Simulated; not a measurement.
**HBr: convergence with k mesh**

Input of the first run (k mesh 3 × 2 × 2); the others differ in this setting and in those tied to it:

Contents of input.yaml:

```yaml
crystal:
  lattice:
    - [3.353776, 0.0, 0.0]
    - [1.676888, 4.038815, 0.0]
    - [1.676888, 0.0, 4.2544]
  atoms:
    - { symbol: Br, position: [0.511313, 0.996384, 0.985935] }
    - { symbol: H, position: [0.012983, -0.004643, 0.993877] }
hamiltonian:
  xc: r2scan
  pseudopotentials: { kind: paw, level: accurate }
kpoints:
  mp_grid: { grid: [3, 2, 2] }
scf:
  occupations: { method: gaussian, width: 0.1 }
output:
  forces: true
  stress: true
  eigenvalues: true
```

Potentials or basis: built-in PAW earlier set.

Launch:

```sh
$ dft run input.yaml --threads 2 --pin off --max-ram 5632MiB --backend cpu --events-out ev --progress --plain --runs-dir out
```

The cell isn't the ideal one: atoms moved at random, drawn with an rms of 0.05 Å.

The cell comes from a database or a generator and needn't be the stable form of this composition.

Hardware: 2 threads of AMD EPYC 9R45 96-Core Processor (Zen 5), on a shared host.

| k mesh | energy less the tightest run, at zero smearing (meV/atom) | pressure (GPa) | largest force (eV/Å) | gap on the mesh (eV) | SCF cycles | CPU time (s) | peak memory (GiB) |
| --- | --- | --- | --- | --- | --- | --- | --- |
| 3 × 2 × 2 | 249.17 | 0.68 | 0.844 | 1.848 | 6 | 3.4 | 0.65 |
| 4 × 3 × 3 | 106.06 | -0.01 | 0.608 | 1.887 | 6 | 4.5 | 0.66 |
| 5 × 4 × 4 | 52.87 | -0.25 | 0.493 | 1.818 | 6 | 6.6 | 0.69 |
| 7 × 5 × 5 | 16.34 | -0.41 | 0.390 | 1.876 | 6 | 11 | 0.76 |
| 8 × 6 × 6 | 9.63 | -0.44 | 0.365 | 1.856 | 6 | 16 | 0.88 |
| 10 × 8 × 7 | 3.48 | -0.47 | 0.338 | 1.885 | 6 | 28 | 1.2 |
| 12 × 9 × 9 | 1.19 | -0.48 | 0.325 | 1.888 | 6 | 46 | 1.7 |
| 15 × 11 × 10 | 0.00 | -0.48 | 0.316 | 1.886 | 6 | 80 | 2.5 |

Against the tightest run, the pressure stays within 0.1 GPa from 7 × 5 × 5 on; the gap on the mesh stays within 0.01 eV from 10 × 8 × 7 on. Not settled before the last step: the energy (to 1 meV/atom), the largest force (to 0.005 eV/Å). Meshes of other sizes hit other points, so gaps and Fermi surfaces needn't settle smoothly. The tightest run that finished is the yardstick and may itself not be fully converged.

Caveat, for the tightest run too: odd divisions of the mesh miss points on the zone boundary, where band edges often lie, so the gap on the mesh can be too wide; the PAW data sets come from PBE, with cores solved anew for the run's functional, which leaves a small shift of forces and pressure.
